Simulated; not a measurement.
## Gradients around a point defect in SiO2 with vanadium replacing Si

Defect: vanadium replacing Si, cell charge +1, 48 atoms; a supercell of SiO2 (cristobalite type, P4_12_12) built from a structure deposited in the COD, with the ions relaxed around the defect (PBE).

Space group C2 (No. 5); a = 13.9260, b = 14.0912, c = 9.9058 Å, β = 134.66°.

| site | Wyckoff | site symmetry | x | y | z |
| --- | --- | --- | --- | --- | --- |
| V | 2a | 2 | 0.0000 | 0.8410 | 0.0000 |
| Si2 | 2a | 2 | 0.5000 | 0.8550 | 0.0000 |
| Si3 | 4c | 1 | 0.7426 | 0.5957 | 0.4877 |
| Si5 | 4c | 1 | 0.9699 | 0.7424 | 0.6799 |
| Si6 | 4c | 1 | 0.4722 | 0.7544 | 0.6991 |
| Si7 | 4c | 1 | 0.2269 | 0.0027 | 0.1954 |
| Si8 | 4c | 1 | 0.7264 | 0.0025 | 0.2014 |
| Si9 | 4c | 1 | 0.2526 | 0.6542 | 0.0054 |
| Si11 | 2b | 2 | 0.5000 | 0.9018 | 0.5000 |
| Si12 | 2b | 2 | 0.0000 | 0.9014 | 0.5000 |
| O17 | 4c | 1 | 0.1269 | 0.9095 | 0.0613 |
| O18 | 4c | 1 | 0.6208 | 0.9193 | 0.0564 |
| O19 | 4c | 1 | 0.8678 | 0.6563 | 0.5467 |
| O20 | 4c | 1 | 0.3768 | 0.6630 | 0.5728 |
| O21 | 4c | 1 | 0.1266 | 0.7139 | 0.8172 |
| O22 | 4c | 1 | 0.6306 | 0.7277 | 0.8330 |
| O23 | 4c | 1 | 0.3811 | 0.9705 | 0.3235 |
| O24 | 4c | 1 | 0.8801 | 0.9676 | 0.3225 |
| O25 | 4c | 1 | 0.3148 | 0.5854 | 0.9499 |
| O26 | 4c | 1 | 0.8037 | 0.5955 | 0.9213 |
| O27 | 4c | 1 | 0.5652 | 0.8385 | 0.4443 |
| O28 | 4c | 1 | 0.0632 | 0.8350 | 0.4428 |
| O29 | 4c | 1 | 0.5591 | 0.7880 | 0.1784 |
| O30 | 4c | 1 | 0.0594 | 0.7710 | 0.1871 |
| O31 | 4c | 1 | 0.3123 | 0.5284 | 0.6891 |
| O32 | 4c | 1 | 0.7962 | 0.5289 | 0.6624 |

One atom of each set is listed; the run and its k-mesh use a cell of 48 atoms with edges of 9.91, 9.91, 9.91 Å.

Computed with an electronic-structure code: DFT, PBE, plane waves and PAW, scalar-relativistic, 420 eV cutoff, Γ-centred 3×3×3 k-points, Fermi–Dirac smearing 0.01 eV, cell charge +1.

Conventions: |V_zz| ≥ |V_yy| ≥ |V_xx|, η = (V_xx − V_yy)/V_zz, C_Q = eQV_zz/h.

Moments used: Q(51V) = -52.00 mb; Q(17O) = -25.58 mb. A dash for C_Q marks nuclei without such a moment.

The last gradient column comes from a run on the pure host: its own cell of 12 atoms at the same lattice, PBE, 6×6×4 k-points, ions relaxed with PBE. Small differences can come from the two k-meshes.

(1) What gradients do the nuclei at and around the defect feel?

Answers

(1) The run is not spin-polarised.

```json
{"site": "V", "atoms alike": "1", "distance (Å)": "0.00", "to the next image (Å)": "9.91", "V_zz (10²¹ V/m²)": "0.92", "η": "0.54", "C_Q (MHz)": "-1.15", "V_zz (η) in the pure host": "Si -0.38 (0.74)"}
{"site": "O17", "atoms alike": "2", "distance (Å)": "1.71", "to the next image (Å)": "8.29", "V_zz (10²¹ V/m²)": "5.65", "η": "0.29", "C_Q (MHz)": "-3.49", "V_zz (η) in the pure host": "9.50 (0.18)"}
{"site": "O30", "atoms alike": "2", "distance (Å)": "1.71", "to the next image (Å)": "8.35", "V_zz (10²¹ V/m²)": "6.04", "η": "0.21", "C_Q (MHz)": "-3.74", "V_zz (η) in the pure host": "9.50 (0.18)"}
{"site": "Si5", "atoms alike": "2", "distance (Å)": "3.21", "to the next image (Å)": "7.17", "V_zz (10²¹ V/m²)": "2.98", "η": "0.32", "C_Q (MHz)": "–", "V_zz (η) in the pure host": "-0.38 (0.74)"}
{"site": "Si7", "atoms alike": "2", "distance (Å)": "3.21", "to the next image (Å)": "7.16", "V_zz (10²¹ V/m²)": "2.80", "η": "0.13", "C_Q (MHz)": "–", "V_zz (η) in the pure host": "-0.38 (0.74)"}
{"site": "O31", "atoms alike": "2", "distance (Å)": "3.46", "to the next image (Å)": "6.57", "V_zz (10²¹ V/m²)": "9.27", "η": "0.27", "C_Q (MHz)": "-5.73", "V_zz (η) in the pure host": "9.50 (0.18)"}
{"site": "O29", "atoms alike": "2", "distance (Å)": "5.85", "to the next image (Å)": "6.44", "V_zz (10²¹ V/m²)": "9.35", "η": "0.21", "C_Q (MHz)": "-5.78", "V_zz (η) in the pure host": "9.50 (0.18)"}
{"site": "Si2", "atoms alike": "1", "distance (Å)": "6.85", "to the next image (Å)": "6.97", "V_zz (10²¹ V/m²)": "-0.28", "η": "0.80", "C_Q (MHz)": "–", "V_zz (η) in the pure host": "-0.38 (0.74)"}
```

The nearest sites are listed, then the nearest (where missing) and the farthest of each element: 8 of 26 sites, with |V_zz| up to 9.60 on the others.

Against the pure host, among the host's own atoms, the gradient tensor moves most on O17 at 1.71 Å, by 3.93 along its most changed direction (V_zz from 9.50 to 5.65); on Si2, the farthest listed (6.85 Å), it moves by 0.11. On Si5 and Si7 the largest value lies along another axis than in the host, so the two V_zz can't be compared directly.

The impurity has 4 O at 1.71 Å.

The defect repeats with the cell of 48 atoms, so it feels its images. O29 and Si2 lie about as near to a second image as to the first, so V_zz and η there (zeros too) aren't those beside a lone defect. The relaxation keeps the site symmetry 2 of the start, so the impurity can move only along its axis; a start off the site could end lower. A uniform background compensates the cell's charge.

The relaxation (8 steps) took 11 min of wall time (11 min of CPU time) and 2.1 GiB at its peak, on 1 thread of Intel Xeon 6975P-C (Granite Rapids) (x86_64; 32 cores open to the job, memory cap 3.0 GiB, no GPU), a shared host with a load of 0.3 a core.
